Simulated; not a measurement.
Bands of YbSn

```yaml
crystal:
  lattice:
    - [3.50725, 0.00000, 0.00000]
    - [0.00000, 3.50725, 0.00000]
    - [0.00000, 0.00000, 4.40000]
  atoms:
    - { symbol: Yb, position: [0.50000, 0.50000, 0.50000] }
    - { symbol: Sn, position: [0.00000, 0.00000, 0.00000] }
```

Atoms are numbered in the order listed.

The cell is COD entry 1541076, as deposited and not checked against the literature; nothing was relaxed.

Semilocal functionals without a Hubbard term describe localised f shells poorly; where the shell is localised, the real material differs.

Level of theory: DFT, PBE, all-electron LAPW, Dirac equation with spin-orbit coupling.

Sampling and basis: a Γ-centred 12×12×9 k mesh, Fermi–Dirac smearing of 0.08 eV, basis error target 1 meV/atom, no spin polarisation.

Points in fractions of the reciprocal vectors of this cell: Γ (0, 0, 0), X (0, 0.5, 0), M (0.5, 0.5, 0), Z (0, 0, 0.5), R (0, 0.5, 0.5), A (0.5, 0.5, 0.5). The path joins them by straight lines in the order Γ–X–M–Γ–Z–R–A–Z–X; legs that retrace an earlier one aren't tabulated. Energies are in eV from the Fermi level.

(1) Is there a gap?

(2) List the levels between -8 and 4.5 eV at the symmetry points.

Answers

(1) none: bands cross the Fermi level, a metal.

(2) 
Γ: -1.73 (×2), -1.70 (×2), -1.69 (×2), -0.77 (×2), -0.59 (×2), -0.38 (×2), -0.37 (×2), -0.33 (×2), 0.01 (×2), 0.59 (×2), 2.95 (×2), 3.46 (×2)
X: -7.03 (×2), -4.66 (×2), -1.69 (×2), -1.69 (×2), -1.67 (×2), -1.08 (×2), -0.39 (×2), -0.35 (×2), -0.32 (×2), -0.31 (×2), 1.06 (×2), 2.19 (×2), 4.36 (×2)
M: -5.79 (×2), -2.18 (×2), -2.16 (×2), -1.68 (×2), -1.65 (×2), -1.54 (×2), -0.39 (×2), -0.35 (×2), -0.29 (×2), -0.25 (×2), 0.20 (×2), 1.84 (×2), 1.92 (×2), 2.55 (×2), 2.76 (×2)
Z: -5.07 (×2), -1.69 (×2), -1.69 (×2), -1.67 (×2), -0.37 (×2), -0.36 (×2), -0.33 (×2), -0.32 (×2), 0.86 (×2), 1.51 (×2), 1.84 (×2), 3.39 (×2)
R: -7.04 (×2), -3.05 (×2), -1.99 (×2), -1.68 (×2), -1.67 (×2), -1.62 (×2), -0.80 (×2), -0.37 (×2), -0.34 (×2), -0.33 (×2), -0.30 (×2), 3.54 (×2), 4.09 (×2), 4.38 (×2)
A: -4.76 (×2), -2.92 (×2), -2.68 (×2), -2.41 (×2), -1.68 (×2), -1.67 (×2), -1.63 (×2), -0.36 (×2), -0.33 (×2), -0.32 (×2), -0.27 (×2), 2.76 (×2), 3.56 (×2), 4.00 (×2), 4.27 (×2)

Cost: the run behind this (2 atoms in its input) took 8.8 min of wall time on one thread (processor not recorded). The program was a development build.
